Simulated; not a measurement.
## I: the effect of functional

Crystal: I.

```xyz
4
Lattice="3.6591 -2.4109 0.0000 3.6591 2.4109 0.0000 0.0000 0.0000 9.8583" Properties=species:S:1:pos:R:3 pbc="T T T"
I     3.6591   -0.7199    3.7895
I     3.6591    1.6910    1.1396
I     3.6591    0.7199    6.0688
I     3.6591   -1.6910    8.7187
```

The cell isn't the ideal one: volume scaled by 1.02.

Alike in all runs:

```yaml
Program: an electronic-structure code
Task: single point
Potentials_or_basis: all-electron LAPW, scalar-relativistic
Basis_error_allowed: 0.002 eV/atom
k_mesh: 7 × 7 × 3
Occupations: fermi-dirac, width 0.05 eV
Spin: no spin polarisation
```

```csv
functional,cutoff,gap on the mesh (eV),pressure (GPa),largest force (eV/Å)
LDA,249 eV (chosen from the basis error),1.20,-1.3,0.56
PBEsol,248 eV (chosen from the basis error),1.25,-0.4,0.59
r2SCAN,248 eV (chosen from the basis error),?,?,?
```

**Question.** What does the run with functional r2SCAN give?

**Answer.** gap on the mesh 1.55 eV; pressure 0.7 GPa; largest force 0.46 eV/Å.

Caveats: spin-orbit coupling is left out, which moves the levels of the heavy elements; an odd mesh through Γ misses points on the zone boundary, where band edges often lie.

Runs at the PBE level aren't shown here.

Wall times with 4 atoms in the input: LDA single point, 24 s on 2 threads of Arm Neoverse V2; r2SCAN single point, 26 s on 2 threads of Arm Neoverse V2; PBEsol single point, 34 s on 2 threads of Arm Neoverse V1. The times give a sense of scale, and aren't a controlled comparison. The hosts were shared, so the times are rough. The program was a development build.
